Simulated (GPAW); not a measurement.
Runs of GPAW 26.7.0 on CsAu. It takes space group Pm-3m (No. 221, cubic). The conventional cell has a = 4.258 Å, b = 4.258 Å, c = 4.258 Å, α = 90.00°, β = 90.00°, γ = 90.00°. Au (site symmetry m-3m) has 8 Cs at 3.69 Å as nearest neighbours. Around Cs (site symmetry m-3m) lie 8 Au at 3.69 Å. 

```tsv
task	level	U	band path	band points	gap on the mesh (eV)	pressure (GPa)
band structure	PBEsol+U	Au d U = 2 eV	GXMGRX,MR	100	0.67	-0.6
band structure	PBEsol+U	Au d U = 4 eV	GXMGRX,MR	100	0.51	-0.4
band structure	PBEsol+U	Au d U = 3 eV	GXMGRX,MR	100	(a)	(b)
band structure	PBEsol+U	Au d U = 8 eV	GXMGRX,MR	100	(c)	-0.1
```

Alike in all rows: potentials or basis PAW data sets generated in the run's folder for this functional, pw; no spin polarisation; cell as given; k mesh 6 × 6 × 6; cutoff (eV) 600; smearing fermi-dirac 0.05 eV.

Q: Fill in the values left out.

A: (a) 0.59; (b) -0.5; (c) 0.22.

Caveats: spin-orbit coupling is left out, which moves the levels of the heavy elements; the U is typed as a test and isn't derived for this compound.

A k mesh can miss the band edges, and the runs leave out spin-orbit coupling on Au, Cs.

Not every run made on this cell is shown here.

Cost: 4 timed runs behind this (PBEsol+U band structure; inputs of 2 atoms) needed 90 to 95 s of wall time each, on one thread of Arm Neoverse V1. The hosts were shared, so the times are rough.
